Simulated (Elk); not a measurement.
# CeS: levels along high-symmetry lines

```
Ce S
1.0
     0.00000    2.88300    2.88300
     2.88300    0.00000    2.88300
     2.88300    2.88300    0.00000
Ce S
1 1
Direct
  0.00000 0.00000 0.00000
  0.50000 0.50000 0.50000
```

Atoms are numbered in the order listed.

The cell comes from COD entry 1525425, which wasn't checked; take it as a given geometry.

Where the f shell is localised, expect the real compound to differ from this run without U.

Runs of this kind can end on a higher state of the open shell or of the magnetic order, so this needn't be the ground state of the method.

Spin–orbit coupling is left out, though it moves levels of the heavy atoms by tenths of an eV or more.

These are results of Elk 11.2.3 with local patches, DFT, PBE, all-electron APW+lo, Dirac cores, scalar-relativistic bands, not measurements.

Sampling and basis: a Γ-centred 9×9×9 k mesh, Fermi–Dirac smearing of 0.0544 eV, R·Kmax = 8 on the mean sphere radius, lmax = 10, spin-polarised from start moments Ce1 up, ending with a cell moment of 0.75 μB; local orbitals for empty d or f shells were added to the species files; no run of a second program bears this one out, and levels, gaps and moments can depend on Elk's basis and start.

Points in fractions of the reciprocal vectors of this cell: Γ (0, 0, 0), X (0.5, 0, 0.5), U (0.625, 0.25, 0.625), K (0.375, 0.375, 0.75), L (0.5, 0.5, 0.5), W (0.5, 0.25, 0.75). The path runs Γ–X–U–K–Γ–L–W–X. Energies are in eV from the Fermi level; (×n) counts levels within 4 meV of each other, which need not be degenerate by symmetry.

**Question.** Is there a gap?

**Answer.** none: bands cross the Fermi level, a metal.

**Question.** List the levels between -14 and 8 eV at the symmetry points.

**Answer.** 
Γ spin-up: -13.98, -3.28 (×3), -0.04, 0.20 (×3), 0.40 (×3), 0.90 (×3), 1.16 (×2), 1.71, 7.47
Γ spin-down: -13.97, -3.24 (×3), 0.34, 0.36 (×3), 0.83 (×3), 1.30 (×2), 1.31 (×3), 1.88, 7.72
X spin-up: -13.80, -3.76, -3.34 (×2), -1.89, 0.16 (×2), 0.24 (×2), 0.34, 0.70 (×2), 2.49, 4.09, 4.53 (×2), 5.14, 7.64
X spin-down: -13.80, -3.70, -3.30 (×2), -1.73, 0.57, 0.59, 0.67 (×2), 0.74, 1.11 (×2), 2.64, 4.24, 4.73 (×2), 5.27, 7.82
U spin-up: -13.34, -4.49, -4.03, -3.84, -0.72, 0.09, 0.13, 0.22, 0.24, 0.34, 0.44, 0.95, 3.45, 3.79, 4.21, 4.57, 6.26
U spin-down: -13.32, -4.43, -3.99, -3.78, -0.49, 0.51, 0.54, 0.64, 0.67, 0.75, 0.85, 1.30, 3.64, 3.99, 4.37, 4.71, 6.38
K spin-up: -13.34, -4.49, -4.03, -3.84, -0.72, 0.09, 0.13, 0.22, 0.24, 0.34, 0.44, 0.95, 3.45, 3.79, 4.21, 4.57, 6.26
K spin-down: -13.32, -4.43, -3.99, -3.78, -0.49, 0.51, 0.54, 0.64, 0.67, 0.75, 0.85, 1.30, 3.64, 3.99, 4.37, 4.71, 6.38
L spin-up: -12.50, -5.86, -4.73 (×2), -0.08, 0.06 (×2), 0.26 (×2), 0.35, 0.41, 2.93, 3.26 (×2), 3.68, 7.03 (×2), 7.31 (×2)
L spin-down: -12.47, -5.79, -4.70 (×2), 0.31, 0.46 (×2), 0.69 (×2), 0.77, 0.84, 3.08, 3.44 (×2), 3.90, 7.18 (×2), 7.44 (×2)
W spin-up: -13.31, -4.74, -3.82 (×2), -0.21 (×2), 0.21 (×2), 0.26, 0.34, 0.39, 1.73 (×2), 3.85, 4.07, 4.56
W spin-down: -13.29, -4.70, -3.76 (×2), 0.12 (×2), 0.63 (×2), 0.69, 0.74, 0.80, 1.98 (×2), 4.01, 4.21, 4.76

Cost: the Elk run behind this (2 atoms in its input) took 2.4 min of wall time on one thread of Arm Neoverse V2. Launch command: `OMP_NUM_THREADS=1 elk`. The host was shared with other jobs, which can slow a run.
